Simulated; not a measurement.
InGaP2 under changes of volume

One of the cells (23.615 Å³/atom); the others are scaled copies at fixed shape and fractional positions:

```
CELL_PARAMETERS angstrom
2.02737 1.17050 6.63434
-2.02737 1.17050 6.63434
0.00000 -2.34101 6.63434
ATOMIC_POSITIONS crystal
In 0.49975 0.49975 0.49975
Ga 0.99978 0.99978 0.99978
P 0.37004 0.37004 0.37004
P 0.88043 0.88043 0.88043
```

The cell comes from a database or a generator and needn't be the stable form of this composition.

| Property | Result |
| --- | --- |
| Program | unnamed code |
| Functional | PBE |
| Potentials or basis | built-in PAW |
| Cutoff | 420 eV (not typed: the program's choice for these potentials) |
| k mesh | 8 × 8 × 8 |
| Occupations | fermi-dirac, width 0.05 eV |
| Spin | no spin polarisation |

```csv
volume (Å³/atom),energy over the lowest point (meV/atom),pressure (GPa),gap on the mesh (eV),largest force (eV/Å)
22.198,?,?,?,?
22.671,9.00,3.1,0.77,0.131
23.143,2.28,1.5,0.66,0.095
23.615,0.00,0.1,0.55,0.062
24.088,1.68,-1.2,0.45,0.061
24.560,6.89,-2.3,0.34,0.074
25.032,15.26,-3.3,0.24,0.086
```

What does the run at 22.198 Å³/atom give?

Energy over the lowest point 20.68 meV/atom; pressure 4.9 GPa; gap on the mesh 0.88 eV; largest force 0.170 eV/Å.

Worked out: A Birch-Murnaghan fit of order 3 (a polynomial in V^(-2/3)) to the other rows has its minimum at 23.64 Å³/atom with B0 = V·E''(V) = 67 GPa and B' = 4.7 at fixed shape and positions, which overstates the stiffness. It gives 20.72 meV/atom at 22.198 Å³/atom, against the run's 20.68, and -dE/dV = 4.9 GPa, against 4.9. A straight line through the other rows of the gap, of slope -5.35 eV per unit of ln V (its deformation potential), extrapolates to 0.88 eV, against the run's 0.88.

Energies are extrapolated to zero smearing.

Caveats: spin-orbit coupling is left out, which moves the levels of the heavy elements.

A mesh can miss the band edges.

Timing: 7 timed runs behind this (PBE single point; inputs of 4 atoms) took 9.3 to 13 s of wall time each (median 10 s), on one thread of Intel Xeon at 2.3 GHz. Launch command: `dft run input.yaml --threads 1 --pin off --max-ram 3584MiB --backend cpu --events-out ev --progress --plain --runs-dir out`. The hosts were shared, and the program was a development build.
